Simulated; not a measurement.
# Al3Ni2(001) (P-3m1 bulk, slab 13 Å thick): simulated STM

Aim: relax Al3Ni2(001) (P-3m1 bulk, slab 13 Å thick), then simulate its STM images at several biases.

Computed with an electronic-structure code (DFT PBE, scalar-relativistic, plane waves, PAW, unless a step's input says otherwise).

## (1) The system as given

The structure is trigonal, space group P-3m1 (No. 164). Conventional cell: a = 3.994 Å, b = 3.994 Å, c = 30.197 Å, α = 90.00°, β = 90.00°, γ = 120.00°. Around Al (site symmetry 3m) lie 4 Ni at 2.43 to 2.51 Å. Ni (site symmetry 3m) has 7 Al at 2.41 to 2.51 Å and 3 Ni at 2.71 Å as nearest neighbours. Al (site symmetry 3m) is surrounded by 6 Ni at 2.41 Å. Ni (site symmetry 3m) has 8 Al at 2.41 to 2.51 Å and 3 Ni at 2.71 Å as nearest neighbours. Al (site symmetry 3m) has 5 Ni at 2.43 to 2.51 Å and 3 Al at 2.72 Å as nearest neighbours. Al (site symmetry -3m) is surrounded by 6 Ni at 2.41 Å.

Structure file:

```
CELL_PARAMETERS angstrom
3.99420 0.00000 0.00000
-1.99710 3.45907 0.00000
0.00000 0.00000 30.19704
ATOMIC_POSITIONS crystal
Al 0.33333 0.66667 0.28148
Ni 0.66667 0.33333 0.31468
Al 0.00000 0.00000 0.33837
Ni 0.33333 0.66667 0.36206
Al 0.66667 0.33333 0.39525
Al 0.33333 0.66667 0.44312
Ni 0.66667 0.33333 0.47631
Al 0.00000 0.00000 0.50000
Ni 0.33333 0.66667 0.52369
Al 0.66667 0.33333 0.55688
Al 0.33333 0.66667 0.60475
Ni 0.66667 0.33333 0.63794
Al 0.00000 0.00000 0.66163
Ni 0.33333 0.66667 0.68532
Al 0.66667 0.33333 0.71852
```

Slab cut from the bulk at the bulk's listed lattice constants, lower half held.

## (2) Relaxing the atoms

Contents of input.yaml:

```yaml
crystal:
  lattice:
    - [3.99419573, 0.0, 0.0]
    - [-1.99709786, 3.45907497, 0.0]
    - [0.0, 0.0, 30.1970407566]
  atoms:
    - { symbol: Al, position: [0.33333333, 0.66666666, 0.2814845358] }
    - { symbol: Ni, position: [0.66666667, 0.33333334, 0.3146752309], spin: 2.0 }
    - { symbol: Al, position: [0.0, 0.0, 0.3383662194] }
    - { symbol: Ni, position: [0.33333333, 0.66666666, 0.3620571975], spin: 2.0 }
    - { symbol: Al, position: [0.66666667, 0.33333334, 0.3952478926] }
    - { symbol: Al, position: [0.33333333, 0.66666666, 0.4431183268] }
    - { symbol: Ni, position: [0.66666667, 0.33333334, 0.4763090115], spin: 2.0 }
    - { symbol: Al, position: [0.0, 0.0, 0.5] }
    - { symbol: Ni, position: [0.33333333, 0.66666666, 0.5236909885], spin: 2.0 }
    - { symbol: Al, position: [0.66666667, 0.33333334, 0.5568816732] }
    - { symbol: Al, position: [0.33333333, 0.66666666, 0.6047521074] }
    - { symbol: Ni, position: [0.66666667, 0.33333334, 0.6379428025], spin: 2.0 }
    - { symbol: Al, position: [0.0, 0.0, 0.6616337806] }
    - { symbol: Ni, position: [0.33333333, 0.66666666, 0.6853247691], spin: 2.0 }
    - { symbol: Al, position: [0.66666667, 0.33333334, 0.7185154642] }
basis:
  ecutwfc: 420.0
  fft_grid_basis: typed
kpoints:
  mp_grid: { grid: [9, 9, 1] }
hamiltonian:
  xc: pbe
scf:
  occupations: { method: gaussian, width: 0.1 }
output:
  forces: true
  eigenvalues: true
  populations: true
efield:
  axis: 3
  dipole_correction: true
  ramp_width: 0.04
magnetization:
  spin_polarized: true
relax:
  adjacent_minimum: "off"
  f_tol: 0.04
  max_steps: 40
  constraints: [{ sites: [0, 1, 2, 3, 4, 5, 6] }]
```

Command:

```console
dft run input.yaml --threads 2 --pin off --max-ram 4423MiB --backend cpu --events-out ev --progress --plain --runs-dir out
```

What it wrote:

```text
Warning: RAYON_NUM_THREADS=2 ignored (pool sized by the plan → 2); use --threads N
Engine: dft, x86_64-unknown-linux-gnu
Pseudopotentials: kind: paw
Pseudopotential: Al, paw, valence charge 3, recommended cutoff 420 eV (normal), Al.paw
Pseudopotential: Ni, paw, valence charge 18, recommended cutoff 420 eV (normal), Ni.paw
Functional definition: PBE
  parameter kappa = 0.804
  parameter beta = 0.06672455060314922
  exchange = pbe_x(kappa = kappa, mu = beta*pi^2/3)
  correlation = pbe_c(beta = beta)
Crystal: 15 atoms, lattice volume = 417.209 Å³
Basis set: ecut = 420 eV, 8237 PW (Γ), exchange–correlation on 54×54×432 points (8 copies of the dense FFT grid, shifted against one another)
Bands: 89, of which v1, the nominal top of the filled ones, is band 68 counted from 1 (67 counted from 0)
Symmetry: 6 space group operations
k-points: 12 of 81 (time reversal used)
Non-local potential: Al, projectors of the file, l = 0: 2, l = 1: 2, l = 2: 1
Non-local potential: Ni, projectors of the file, l = 0: 3, l = 1: 2, l = 2: 3, l = 3: 1
PAW form: soft (Blöchl's): semilocal exchange-correlation on the pseudo side does not see the compensation charge
PAW one-centre angular grid: Al, 110 points (default); XC on 64 Gauss nodes
PAW one-centre angular grid: Ni, 590 points (default); XC on 64 Gauss nodes
Initial density: superposition of atomic densities (neutral atoms: chi_scale 0, normalization atom)
Starting moments: Σ|m| = 12 μB on 6 of 15 sites
Initial wavefunctions: pseudopotential atomic-orbital guess
Functional: x = pbe(κ = 0.804, μ = 0.2195149727645171), c = pbe(β = 0.06672455060314922)
SCF iter   1: F=—  HF=-39867.111791 eV  |F-HF|=—  |Δ(HF+E_count)|=         —  Δρ=6.31e-2 (↑6.31e-2 ↓4.84e-2)  dr2=2.29e1  dr2_m=1.10e1  M=3.882 μB ∫|m|=7.127 μB  β_m=0.44  ethr=3.10e-3  p=0.000 e·Å  D=3.24e-13 V/Å  ΔV_dip=-0.00 eV  dr2_dipole=4.31e-8  V_vac-E_F(+/−)=7.32/7.32 eV  ⟨swp⟩=13.8  Hψ=12809  notcnv=0  defer=8
Mixer restart at iter 1: flushing history
efield: sawtooth ramp at fractional position 0.9800 (placed from the atoms, in the widest stretch of the axis that holds none; the zero of the levels goes with the place), width 0.0400; the density the first Hamiltonian is built on has a dipole p = 0.000 e·Å; the dipole correction subtracts the counter field D = 3.24e-13 V/Å, which shifts the + side's vacuum level by -0.00 eV against the − side's; the planar-averaged density in the ramp window peaks in size at 4.6e-6 e/Å³
preconditioner: auto → LDOS  [metal: Δε(μ)=0.021 eV  Ē_g=7.281 eV  σ=0.100 eV  W_gap=0.12  n_scr=98 (ndim 8)  ℏωp=17.0 eV  f_vac=0.455  D(μ)=10.39/eV (n_scr^D=86)]
spin=Collinear: LDOS preconditioning applied to the charge; magnetization (m = ρ↑ − ρ↓) channel mixes plain (no charge-response kernel on spin).
SCF iter   2: F=—  HF=-39869.874681 eV  |F-HF|=—  |Δ(HF+E_count)|=    2.76e0  Δρ=4.33e-2 (↑3.97e-2 ↓4.33e-2)  dr2=8.47e0  dr2_m=6.28e0  M=2.773 μB ∫|m|=6.150 μB  β_m=0.65  ethr=3.10e-3  p=-0.000 e·Å  D=-5.33e-8 V/Å  ΔV_dip=0.00 eV  dr2_dipole=1.26e-11  V_vac-E_F(+/−)=6.22/6.22 eV  ⟨swp⟩=2.1  Hψ=2733  notcnv=0  defer=294
density mixer auto → msr1: a metal under ldos (density of states about μ 1.46 of a free-electron gas's, 98 screened modes)
SCF iter   3: F=—  HF=-39881.889267 eV  |F-HF|=—  |Δ(HF+E_count)|=    1.20e1  Δρ=2.88e-2 (↑2.88e-2 ↓6.36e-3)  dr2=2.86e0  dr2_m=6.21e-1  M=0.706 μB ∫|m|=2.689 μB  β_m=0.64  ethr=3.10e-3  p=0.000 e·Å  D=6.70e-7 V/Å  ΔV_dip=-0.00 eV  dr2_dipole=2.63e-9  V_vac-E_F(+/−)=4.11/4.11 eV  ⟨swp⟩=5.3  Hψ=4399  notcnv=0  defer=292
SCF iter   4: F=—  HF=-39881.950104 eV  |F-HF|=—  |Δ(HF+E_count)|=   6.08e-2  Δρ=1.67e-2 (↑3.46e-3 ↓1.67e-2)  dr2=8.93e-1  dr2_m=2.35e-1  M=0.142 μB ∫|m|=1.462 μB  β_m=0.79  ethr=2.12e-3  p=-0.000 e·Å  D=-4.82e-6 V/Å  ΔV_dip=0.00 eV  dr2_dipole=4.85e-8  V_vac-E_F(+/−)=4.14/4.14 eV  ⟨swp⟩=2.5  Hψ=3492  notcnv=0  defer=318
SCF iter   5: F=—  HF=-39882.012376 eV  |F-HF|=—  |Δ(HF+E_count)|=   6.23e-2  Δρ=4.80e-3 (↑4.80e-3 ↓3.11e-3)  dr2=1.50e-1  dr2_m=9.41e-3  M=-0.088 μB ∫|m|=0.259 μB  β_m=0.76  ethr=6.61e-4  p=-0.000 e·Å  D=-4.46e-6 V/Å  ΔV_dip=0.00 eV  dr2_dipole=3.24e-8  V_vac-E_F(+/−)=4.19/4.19 eV  ⟨swp⟩=2.4  Hψ=3301  notcnv=0  defer=318
SCF iter   6: F=—  HF=-39882.014615 eV  |F-HF|=—  |Δ(HF+E_count)|=         —  Δρ=3.46e-3 (↑2.35e-3 ↓3.46e-3)  dr2=7.89e-2  dr2_m=3.85e-3  M=-0.044 μB ∫|m|=0.082 μB  β_m=0.76  ethr=1.11e-4  p=-0.000 e·Å  D=-1.09e-7 V/Å  ΔV_dip=0.00 eV  dr2_dipole=3.67e-11  V_vac-E_F(+/−)=4.22/4.22 eV  ⟨swp⟩=2.8  Hψ=4260  notcnv=0  defer=314
SCF iter   7: F=—  HF=-39882.029694 eV  |F-HF|=—  |Δ(HF+E_count)|=   1.51e-2  Δρ=3.03e-3 (↑3.03e-3 ↓2.93e-3)  dr2=8.62e-2  dr2_m=9.47e-4  M=-0.019 μB ∫|m|=0.054 μB  β_m=0.58  ethr=5.85e-5  p=0.000 e·Å  D=5.55e-7 V/Å  ΔV_dip=-0.00 eV  dr2_dipole=9.73e-10  V_vac-E_F(+/−)=4.23/4.23 eV  ⟨swp⟩=2.1  Hψ=4104  notcnv=0  defer=310
SCF iter   8: F=—  HF=-39882.014382 eV  |F-HF|=—  |Δ(HF+E_count)|=   1.53e-2  Δρ=1.22e-3 (↑1.22e-3 ↓1.08e-3)  dr2=1.25e-2  dr2_m=4.57e-4  M=-0.013 μB ∫|m|=0.036 μB  β_m=0.79  ethr=5.85e-5  p=0.000 e·Å  D=3.02e-7 V/Å  ΔV_dip=-0.00 eV  dr2_dipole=3.62e-11  V_vac-E_F(+/−)=4.24/4.24 eV  ⟨swp⟩=2.0  Hψ=2656  notcnv=0  defer=310
SCF iter   9: F=—  HF=-39882.012771 eV  |F-HF|=—  |Δ(HF+E_count)|=   1.61e-3  Δρ=6.03e-4 (↑5.09e-4 ↓6.03e-4)  dr2=3.00e-3  dr2_m=2.91e-5  M=-0.005 μB ∫|m|=0.011 μB  β_m=0.62  ethr=9.23e-6  p=-0.000 e·Å  D=-8.45e-8 V/Å  ΔV_dip=0.00 eV  dr2_dipole=4.53e-11  V_vac-E_F(+/−)=4.26/4.26 eV  ⟨swp⟩=2.1  Hψ=2928  notcnv=0  defer=310
SCF iter  10: F=—  HF=-39882.012201 eV  |F-HF|=—  |Δ(HF+E_count)|=   5.70e-4  Δρ=1.63e-4 (↑1.08e-4 ↓1.63e-4)  dr2=1.21e-4  dr2_m=3.04e-5  M=-0.002 μB ∫|m|=0.006 μB  β_m=0.59  ethr=2.22e-6  p=-0.000 e·Å  D=-9.21e-8 V/Å  ΔV_dip=0.00 eV  dr2_dipole=5.68e-12  V_vac-E_F(+/−)=4.26/4.26 eV  ⟨swp⟩=2.0  Hψ=2915  notcnv=0  defer=310
SCF iter  11: F=—  HF=-39882.012187 eV  |F-HF|=—  |Δ(HF+E_count)|=   1.40e-5  Δρ=4.22e-5 (↑1.84e-5 ↓4.22e-5)  dr2=6.71e-6  dr2_m=1.65e-6  M=-0.001 μB ∫|m|=0.004 μB  β_m=0.79  ethr=8.97e-8  p=-0.000 e·Å  D=-5.64e-8 V/Å  ΔV_dip=0.00 eV  dr2_dipole=4.99e-12  V_vac-E_F(+/−)=4.26/4.26 eV  ⟨swp⟩=2.2  Hψ=3574  notcnv=0  defer=310
SCF iter  12: F=—  HF=-39882.012190 eV  |F-HF|=—  |Δ(HF+E_count)|=   2.51e-6  Δρ=1.80e-5 (↑1.79e-5 ↓1.80e-5)  dr2=3.09e-6  dr2_m=1.56e-7  M=-0.000 μB ∫|m|=0.001 μB  β_m=0.89  ethr=4.97e-9  p=0.000 e·Å  D=6.31e-9 V/Å  ΔV_dip=-0.00 eV  dr2_dipole=3.79e-14  V_vac-E_F(+/−)=4.26/4.26 eV  ⟨swp⟩=2.7  Hψ=4125  notcnv=0  defer=310
SCF iter  13: F=-39882.012189 eV  HF=-39882.012190 eV  |F-HF|=7.28e-7  |Δ(HF+E_count)|=   4.31e-7  Δρ=8.93e-6 (↑8.93e-6 ↓8.72e-6)  dr2=8.45e-7  dr2_m=2.65e-8  M=-0.000 μB ∫|m|=0.001 μB  ethr=2.29e-9  p=-0.000 e·Å  D=-2.10e-8 V/Å  ΔV_dip=0.00 eV  dr2_dipole=1.07e-11  V_vac-E_F(+/−)=4.26/4.26 eV  ⟨swp⟩=17.7  Hψ=12628  notcnv=0
WARN: the starting moments were not kept: the SCF closed with an absolute magnetisation of 6.9e-4 μB, where they sum to 12 μB in size (6 sites). That is at most 0.1 of that sum. Measured as dr2_m measures the in/out step, that magnetisation stands 1.9e-8 eV from none, at or under the dr2_threshold of 4.0e-5 eV: it is no larger than a step whose dr2_m would equal this threshold. The system may hold no moment; this SCF shows only that its start led to no more than that. To try another start: raise the starting moments (crystal.atoms[].spin, magnetization.per_species, magnetization.initial_magnetization, or on a non-collinear deck that types none of these the spinor_matrix: blocks that start its atoms; where the total moment is fixed, keep their sum and leave initial_magnetization as it is; typed ones take the place of any that the run laid by itself, positive ones on a crystal's lanthanoids without a Hubbard term where scf.initial_density.shell_occupations: [] is typed) or, if the notice of its spin-set hold's release reads "site moments contracting" or "site moments show no strong build", lengthen the hold (scf.mixing.spin_hold: { on: { confirm: 4 } }). Each may lead to a state that holds a moment. A second SCF, from the converged charge density, with the starting moments and any scf.initial_density.shell_occupations laid on it anew, would have followed, and was not run: the deck does not ask for one (magnetization.retry_lost_moments is false, the default). To let it run, set magnetization.retry_lost_moments: true and run the deck again, where that key's refused combinations let it; where memory then withholds it, that run's warning says so.
SCF 1 converged in 13 iterations: F = -39882.012189 eV  dr2 = 8.45e-7
relax step   1: F+E_penalty+E_count = -39882.01218947 eV  Δ(F+E_penalty+E_count) = +0.000e0 eV  max|allowed force component| = 5.379e-1 eV/Å  Δτ_max = 0.0000 Å  (13 SCF iters, dr2 threshold 4.00e-5 eV, accepted)
[... 19 lines left out ...]
relax step   2: F+E_penalty+E_count = -39882.04430234 eV  Δ(F+E_penalty+E_count) = -3.211e-2 eV  max|allowed force component| = 2.507e-1 eV/Å  Δτ_max = 0.0666 Å  (8 SCF iters, dr2 threshold 1.81e-5 eV, accepted)
[... 19 lines left out ...]
relax step   3: F+E_penalty+E_count = -39882.05775651 eV  Δ(F+E_penalty+E_count) = -1.345e-2 eV  max|allowed force component| = 2.511e-2 eV/Å  Δτ_max = 0.0776 Å  (11 SCF iters, dr2 threshold 3.93e-6 eV, accepted)
[... 11 lines left out ...]
relax step   4: F+E_penalty+E_count = -39882.05775653 eV  Δ(F+E_penalty+E_count) = -1.716e-8 eV  max|allowed force component| = 2.511e-2 eV/Å  Δτ_max = 0.0000 Å  (3 SCF iters, accepted)
SCF converged after 3 iterations
Magnetization: -0.0000 μB (67.5000 up, 67.5000 down)
Absolute magnetization: 0.0000 μB (∫|ρ↑−ρ↓|, with the PAW one-centre terms)
Spin contamination: 0.0000 ħ² per cell (⟨S²⟩ above its minimum at these occupations)
Per-site moments (μB) at R_I (Å): [(-8.033134574705005e-8, 1.0036355790543396), (2.5144949446567444e-8, 0.9959684532804699), (-8.341277388011401e-8, 0.9959684148967082), (3.5832896246876926e-7, 0.9959684148967082), (-5.4988895260029824e-8, 1.0036355790543412), (2.3456203108906418e-8, 1.009720067914852), (-4.4866706599213033e-7, 0.9985221575120723), (-2.3363186576832576e-8, 0.9970984437762442), (5.277957355896476e-7, 0.9970984437762442), (1.0050663780975286e-7, 1.0051972722118525), (4.4419019208503487e-7, 1.027044559607431), (-4.789617516917308e-7, 1.0051972722118525), (1.4906873408296628e-7, 0.9971021022087494), (1.03680953339668e-6, 0.9971021022087494), (-2.1156344940646524e-6, 1.0133411045626188)]
Free energy (F): -39882.057757 eV
Harris-Foulkes:  -39882.057757 eV  (|F-HF|=1.09e-10)
Internal energy: -39882.032781 eV  (E = F + TS)
E sigma→0 (E₀):  -39882.045269 eV
Entropy (-TS):   -0.024976 eV (-1.665 meV/atom)
Fermi energy:    3.352198 eV
Dipole field:    D = -0.000869 V/Å  (p = -0.002002 e·Å, saw-weighted, corrected)
Work function:   Φ+ = 4.2902 eV   Φ− = 4.2640 eV
Levels:          The Fermi level and band energies are counted from a zero that moves with the ramp; work functions are not
--- Per-component energies (eV) ---
  E_band       = -3345.762878
  E_kinetic    = 1923.067786
  E_local      = -195997.990818  (includes V_loc(G=0)·N_el)
  E_nonlocal   = 3901.240234
  E_hartree    = 95474.584232
  E_xc         = -872.920805
  E_vxc        = -925.254209  (∫ρ·V_xc dr)
  E_paw        = -13990.307141  (= ΣΔE_a)
  E_vpaw       = -3196.015468  (= ΣTr[D̂ρ^β])
  E_aug_tail   = 0.003129  (compensation charges beyond the density's cutoff)
  E_efield     = 0.000001  (sawtooth field / dipole correction)
  E_vefield    = 0.004270  (∫n·V_field dr)
  E_ewald      = 69680.290602
  E_smearing   = -0.024976  (= −TS)
  E_closure    = -0.000000  (closes the sum)
  Σ components = -39882.057757   (vs F -39882.057757, Δ=0.00e0)
--- Forces (eV/Å), atoms counted from 1 ---
  atom   1  Al    -0.00000000    -0.00000000     0.20795305
  atom   2  Ni    -0.00000000    -0.00000000    -0.53733850
  atom   3  Al     0.00000000     0.00000000    -0.19683713
  atom   4  Ni    -0.00000000    -0.00000000     0.38565273
  atom   5  Al    -0.00000000    -0.00000000    -0.10186291
  atom   6  Al     0.00000000     0.00000000    -0.00873656
  atom   7  Ni     0.00000000     0.00000000     0.25250505
  atom   8  Al    -0.00000000    -0.00000000     0.01435049
  atom   9  Ni    -0.00000000    -0.00000000    -0.01409232
  atom  10  Al    -0.00000000    -0.00000000    -0.00017930
  atom  11  Al     0.00000000     0.00000000     0.00562716
  atom  12  Ni     0.00000000     0.00000000    -0.00352583
  atom  13  Al    -0.00000000    -0.00000000     0.02511382
  atom  14  Ni     0.00000000     0.00000000    -0.01092750
  atom  15  Al     0.00000000     0.00000000    -0.01769968
  max |Σ_I F_I| component: 2.57e-6 eV/Å
--- Band table (eV; the first three rows and the last of 24) ---
  k-point 0 ↑: bands = ["-100.0245", "-100.0062", "-99.9703", "-99.9428", "-99.8800", "-99.8743", "-60.4318", "-60.4318", "-60.4292", "-60.4078", "-60.4078", "-60.4011", "-60.3907", "-60.3699", "-60.3671", "-60.3671", "-60.3367", "-60.3367", "-60.3062", "-60.3062", "-60.2922", "-60.2922", "-60.2428", "-60.2290", "-7.0103", "-6.5917", "-6.1311", "-4.5656", "-3.4523", "-2.2933", "-0.9358", "-0.3554", "-0.2359", "-0.2359", "-0.1602", "-0.1602", "-0.0975", "-0.0975", "0.3461", "0.3461", "0.4259", "0.4259", "0.4808", "0.4808", "0.6851", "0.7591", "1.3107", "1.3107", "1.4487", "1.4609", "1.4609", "1.5495", "1.6050", "1.6050", "1.7234", "1.7234", "1.8643", "1.8643", "1.8794", "1.8794", "2.1212", "2.8865", "4.3384", "4.8874", "4.8874", "5.3758", "5.3758", "5.9416", "6.1652", "6.1652", "6.6256", "6.6256", "6.7764", "6.8442", "6.8442", "6.9270", "6.9270", "7.6347", "7.7146", "7.8155", "7.8155", "7.8756", "7.9312", "8.1276", "8.2519", "8.3920", "8.3920", "8.5292", "8.5576"]
[... 3 lines left out ...]
--- Relaxed structure (4 steps of the walk, 4 accepted, 0 SCFs on fresh bases) ---
  F+E_penalty+E_count = -39882.05775653 eV   max|allowed force component| = 2.511e-2 eV/Å
  atoms:
    - { symbol: Al, position: [0.33333333333333337, 0.6666666666666666, 0.28148453579999994] }
    - { symbol: Ni, position: [0.6666666666666665, 0.3333333333333333, 0.31467523089999994] }
    - { symbol: Al, position: [0.0, 0.0, 0.33836621939999995] }
    - { symbol: Ni, position: [0.33333333333333337, 0.6666666666666666, 0.36205719749999987] }
    - { symbol: Al, position: [0.6666666666666665, 0.3333333333333333, 0.39524789259999993] }
    - { symbol: Al, position: [0.33333333333333337, 0.6666666666666666, 0.44311832679999996] }
    - { symbol: Ni, position: [0.6666666666666665, 0.3333333333333333, 0.47630901149999993] }
    - { symbol: Al, position: [-7.531107835831036e-34, -4.454208048201017e-34, 0.5006829635204109] }
    - { symbol: Ni, position: [0.33333333333333337, 0.6666666666666666, 0.524678338798116] }
    - { symbol: Al, position: [0.6666666666666665, 0.3333333333333333, 0.5585630809934787] }
    - { symbol: Al, position: [0.33333333333333337, 0.6666666666666666, 0.6076405934514515] }
    - { symbol: Ni, position: [0.6666666666666665, 0.3333333333333333, 0.639261116660968] }
    - { symbol: Al, position: [-7.359720524201362e-33, -2.375577628497199e-33, 0.666096191669112] }
    - { symbol: Ni, position: [0.33333333333333337, 0.6666666666666666, 0.6900925467092729] }
    - { symbol: Al, position: [0.6666666666666665, 0.3333333333333333, 0.7206129456600548] }
--- Löwdin populations: 15 sites ---
  site symbol       q [e]    m [muB]
     0     Al      3.0557    -0.0000
     1     Ni     17.5508     0.0000
     2     Al      3.2671    -0.0000
     3     Ni     17.5432     0.0000
     4     Al      3.1589    -0.0000
     5     Al      3.1783    -0.0000
     6     Ni     17.5372    -0.0000
     7     Al      3.2267    -0.0000
     8     Ni     17.5370     0.0000
     9     Al      3.1753     0.0000
    10     Al      3.1534     0.0000
    11     Ni     17.5449    -0.0000
    12     Al      3.2737     0.0000
    13     Ni     17.5546     0.0000
    14     Al      3.0474    -0.0000
  spilling = 0.008858 (of n_electrons = 135.000000)
```

Wall time 90 s (2 threads of AMD EPYC 9R45 (Zen 5), shared host); peak memory 1.3 GiB.

Relaxation path:

```csv
step,E - E(step 1) (eV/cell),largest force component (eV/Å)
1,0.0000,0.5379
2,-0.0321,0.2507
3,-0.0456,0.0251
4,-0.0456,0.0251
```

Step 1 is the start.

A dipole layer in the vacuum cancels the field that periodic copies would set up if the slab's two faces differ.

Atoms 1, 2, 3, 4, 5, 6, 7, counted from 1, stay fixed.

This gives work function 4.29 eV (top face), 4.26 eV (bottom face).

(Continued in part 2 of 2.)
